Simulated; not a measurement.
Run this with the DFT code, driven from Python and show what comes out.

The script, `disp.py`:
```python
"""D3 and D4 corrections for Fe2O3 against volume."""

import dft as az
import numpy as np

vectors0 = np.array([
    [4.36155, -2.51777, 0.0],
    [4.36155, 2.51777, 0.0],
    [-2.90627, 0.0, 4.58386],
])
sites = [
    ("Fe", (0.35527, 0.85527, 0.56581), 4.5),
    ("Fe", (0.14473, 0.64473, 0.93419), 4.5),
    ("Fe", (0.64473, 0.14473, 0.43419), 4.5),
    ("Fe", (0.85527, 0.35527, 0.06581), 4.5),
    ("O", (0.559, 0.441, 0.25), 0.0),
    ("O", (0.441, 0.559, 0.75), 0.0),
    ("O", (0.945, 0.757, 0.252), 0.0),
    ("O", (0.243, 0.055, 0.248), 0.0),
    ("O", (0.055, 0.243, 0.748), 0.0),
    ("O", (0.757, 0.945, 0.752), 0.0),
]


def on_lattice(cell):
    crystal = az.Crystal(lattice=az.Lattice.of(cell))
    for symbol, position, moment in sites:
        crystal = crystal.atom(symbol, position, moment=moment or None)
    return crystal


def main() -> None:
    atoms = [(site[0], site[1]) for site in sites]
    print("dispersion energy and pressure at linear scale factors", (0.98, 1.0, 1.02))
    for functional in (az.Functional.RPBE, az.Functional.REVPBE):
        for method in ("d3bj", "d4"):
            damping = az.dispersion_damping(method=method, xc=functional)
            line = []
            for scale in (0.98, 1.0, 1.02):
                term = az.pairwise_dispersion(vectors=(vectors0 * scale).tolist(), atoms=atoms, damping=damping, periodic=(True, True, True))
                line.append(f"{term.energy_ev / len(atoms):.4f} eV/atom, {np.trace(term.stress_gpa) / 3:.2f} GPa")
            print(functional.value, method, "|", " | ".join(line))
    print("charges of the D4 model in the last cell:", np.round(term.partial_charges_e, 3))


if __name__ == "__main__":
    main()
```

```console
$ python disp.py
dispersion energy and pressure at linear scale factors (0.98, 1.0, 1.02)
rpbe d3bj | -0.6907 eV/atom, -13.63 GPa | -0.6434 eV/atom, -12.06 GPa | -0.5997 eV/atom, -10.69 GPa
rpbe d4 | -0.4871 eV/atom, -8.42 GPa | -0.6037 eV/atom, -9.36 GPa | -0.5700 eV/atom, -8.21 GPa
revpbe d3bj | -0.3518 eV/atom, -6.16 GPa | -0.3304 eV/atom, -5.45 GPa | -0.3107 eV/atom, -4.83 GPa
revpbe d4 | -0.4461 eV/atom, -7.78 GPa | -0.5470 eV/atom, -8.62 GPa | -0.5159 eV/atom, -7.56 GPa
charges of the D4 model in the last cell: [ 0.635  0.635  0.635  0.635 -0.428 -0.428 -0.421 -0.421 -0.421 -0.421]
```

Cost: the run behind this (10 atoms in its input) needed 3.1 s (wall time) on one thread of Intel Xeon 6975P-C (Granite Rapids). The host was shared, so the time is rough. The program was a development build.
